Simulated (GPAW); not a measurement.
Runs of GPAW 26.7.0 on FePt3 (Isoferroplatinum). The structure is cubic, space group Pm-3m (No. 221). The conventional cell has a = 3.864 Å, b = 3.864 Å, c = 3.864 Å, α = 90.00°, β = 90.00°, γ = 90.00°. Pt (site symmetry 4/mmm) has 8 Pt at 2.73 Å and 4 Fe at 2.73 Å as nearest neighbours. Fe (site symmetry m-3m) has 12 Pt at 2.73 Å as nearest neighbours. 

```csv
task,level,potentials or basis,spin,k mesh,cutoff (eV),hybrids on these orbitals,symmetry,band path,band points,spin axis theta (degrees),mesh quality,pressure (GPa),moment (μB),V0 of scaled cells (Å³/atom),B0 (GPa)
one-shot levels on a semilocal density,LDA,"the program's PAW data sets (release 1.2.1) made for this functional, pw","collinear, ferromagnetic start",3 × 3 × 3,500,"["HSE06", "YS-PBE0", "PBE0"]",point_group=False,-,-,-,coarse,-9.3,(a),-,-
equation of state,PBE,"PAW data sets generated in the run's folder for this functional, pw","collinear, ferromagnetic start",5 × 5 × 5,600,-,-,-,-,-,not flagged,-,-,14.98,225
band structure,WC,"PAW data sets generated in the run's folder for this functional, pw","collinear, ferromagnetic start, SOC",5 × 5 × 5,600,-,-,"GXMGRX,MR",60,0,not flagged,(b),4.51,-,-
equation of state,PBEsol,"PAW data sets generated in the run's folder for this functional, pw","collinear, ferromagnetic start",5 × 5 × 5,600,-,-,-,-,-,not flagged,-,-,(c),257
```

Alike in all rows: cell as given; smearing fermi-dirac 0.05 eV.

Problem. Estimate the missing entries.

Solution. (a) 3.75; (b) 1.1; (c) 14.39.

Caveats: some runs use coarse meshes; the cutoff is short for stress and forces, so pressures can be off by a GPa or more (some runs); one-shot exact exchange on a metal's smeared states is rough (some runs); spin-orbit coupling was added after a scalar SCF, so levels and gaps hold it while energy, forces, pressure and moments don't (some runs); this program's spin-orbit splittings come out too wide for heavy elements (some runs).

Cost: 4 timed runs behind this (inputs of 4 atoms) took 4.2 to 24 min of wall time each, on one thread of Arm Neoverse V1. Among them: WC band structure, 4.2 min; PBEsol equation of state, 7.5 min; PBE equation of state, 7.6 min. The times give a sense of scale, and aren't a controlled comparison. The hosts were shared with other jobs, which can slow a run.
